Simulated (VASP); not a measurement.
CuPd (Skaergaardite) under changes of volume

One of the cells (12.631 Å³/atom); the others are scaled copies at fixed shape and fractional positions:

```
Pd Cu
1.0
     2.93421    0.00000    0.00000
     0.00000    2.93421    0.00000
     0.00000    0.00000    2.93421
Pd Cu
1 1
Direct
  0.50000 0.50000 0.50000
  0.00000 0.00000 0.00000
```

* Program: VASP 6.6.1
* Functional: LDA
* Potentials or basis: VASP PAW LDA potentials, release 64 (Pd, Cu)
* Cutoff: 520 eV
* k mesh: 8 × 8 × 8
* Occupations: fermi-dirac, width 0.05 eV
* Spin: no spin polarisation

```tsv
volume (Å³/atom)	energy over the lowest point (meV/atom)	pressure (GPa)
12.126	13.54	9.2
12.379	?	?
12.631	0.00	-0.2
12.884	3.28	-4.0
13.136	12.24	-7.5
```

Problem. What does the run at 12.379 Å³/atom give?

Solution. Energy over the lowest point 3.14 meV/atom; pressure 4.3 GPa.

Worked out: A Birch-Murnaghan fit of order 2 (a polynomial in V^(-2/3)) to the other rows has its minimum at 12.63 Å³/atom with B0 = V·E''(V) = 204 GPa. It gives 3.22 meV/atom at 12.379 Å³/atom, against the run's 3.14, and -dE/dV = 4.2 GPa, against 4.3.

Energies are extrapolated to zero smearing.

Timing: 5 timed runs behind this (LDA equation of state; inputs of 2 atoms) took 9.6 to 13 s of wall time each (median 11 s), on one MPI rank of AMD EPYC 7R13 (Zen 3). Launch command: `mpirun -np 1 vasp_std > vasp.out`. The hosts were shared with other jobs.
